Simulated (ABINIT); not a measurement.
Crystal: ZrO2.

```xyz
3
Lattice="0.0000 2.5451 2.5451 2.5451 0.0000 2.5451 2.5451 2.5451 0.0000" Properties=species:S:1:pos:R:3 pbc="T T T"
Zr    0.0000    0.0000    0.0000
O     3.8176    3.8176    3.8176
O     1.2725    1.2725    1.2725
```

Measurements of this composition are mostly on another form, of space group No. 14.

Base run:

| Property | Result |
| --- | --- |
| Program | ABINIT 10.8.3 (patched build) |
| Functional | BP86 |
| Potentials or basis | JTH PAW PBE v2.0 |
| Cutoff | 626 eV |
| k mesh | 9 × 9 × 9 |
| Occupations | fermi-dirac, width 0.05 eV |
| Spin | no spin polarisation |

Its results: band gap on the k mesh 3.40 eV, indirect (least direct gap 3.88 eV); pressure 3.3 GPa.

Problem. After a change of settings the same cell gave: band gap on the k mesh 3.45 eV, indirect (least direct gap 3.92 eV); pressure 10.7 GPa. Which change was it?
A. functional from BP86 to PBEsol; potentials or basis from JTH PAW PBE v2.0 to PseudoDojo NC SR PBEsol v0.4 stringent; cutoff from 626 eV to 1252 eV
B. functional from BP86 to AM05
C. functional from BP86 to HCTH407
D. functional from BP86 to rPW86PBE

Solution. D.

Caveats: the PAW data sets were made with another functional, which shifts forces and pressure a little.

Cost: 12 timed runs behind this (inputs of 3 atoms) needed 8.5 s to 4.4 min of wall time each (median 62 s), on one thread of Arm Neoverse V1. Among them: PBE single point (2 runs), 8.5 to 17 s each; BP86 band structure, 60 s; HCTH407 band structure, 82 s; PBEsol band structure, 4.4 min. The times give a sense of scale, and aren't a controlled comparison. The hosts were shared, so the times are rough.
